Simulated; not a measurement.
Take a crystal in which P has been replaced by As on all its sites, with the cell rescaled by a rough guess (in some cases also distorted within its space group) and nothing relaxed:

```
CELL_PARAMETERS angstrom
0.00000 2.96548 2.96548
2.96548 0.00000 2.96548
2.96548 2.96548 0.00000
ATOMIC_POSITIONS crystal
Y 0.50000 0.50000 0.50000
As 0.00000 0.00000 0.00000
```

All numbers below come from DFT PBE, scalar-relativistic, plane waves, PAW.

Cutoff 420 eV; k points 12×12×12 on the computed 2-atom cell (Γ-centred); Gaussian smearing, width 0.10 eV; no spin polarisation.

(1) What pressure does the cell carry?

(2) Is it a metal on this mesh?

(3) What is its energy against the elements in their standard states?

Answers

(1) The pressure is -3.7 GPa (positive in compression), so the cell would contract.

(2) Yes, a band crosses the Fermi level.

(3) -1.553 eV/atom at this unrelaxed geometry, with the elements in the same functional.

Run times: 3 timed runs behind this (inputs of 2 atoms) took 6.6 to 16 s of wall time each, on one thread (processor not recorded). Among them: PBE single point, 6.6 s. The program was a development build.
